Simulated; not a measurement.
Runs of the program on ZrSe2. It takes space group P-3m1 (No. 164, trigonal). The conventional cell has a = 3.798 Å, b = 3.798 Å, c = 6.192 Å, α = 90.00°, β = 90.00°, γ = 120.00°. Zr (site symmetry -3m) has 6 Se at 2.68 Å as nearest neighbours. Around Se (site symmetry 3m) lie 3 Zr at 2.68 Å.

```csv
level,cutoff (eV),gap on the mesh (eV),pressure (GPa),largest force (eV/Å)
PBEsol,216,(c),-1.2,0.08
PBE,216,0.41,1.9,(b)
LDA,215,0.33,-3.1,0.08
r2SCAN,216,(a),1.4,0.15
```

Alike in all rows: task band structure; potentials or basis all-electron LAPW, scalar-relativistic; no spin polarisation; cell as given; k mesh 8 × 8 × 5; smearing fermi-dirac 0.05 eV; basis error allowed 0.002 eV/atom.

Estimate the missing entries.

(a) 0.71; (b) 0.28; (c) 0.36.

Caveats: this functional lacks dispersion, which binds the layers, so the pressure and a relaxed spacing across them are unreliable (some runs).

A k mesh can miss the band edges, and the runs leave out spin-orbit coupling on Se, Zr.

Wall time of the runs with 3 atoms in the input: LDA band structure, 5.8 s; PBEsol band structure, 6 s; PBE band structure, 6.2 s; r2SCAN band structure, 7.1 s. They ran on 2 threads of AMD EPYC 9R45 (Zen 5). Each time covers all that its run computed. The hosts were shared with other jobs. The program was a development build.
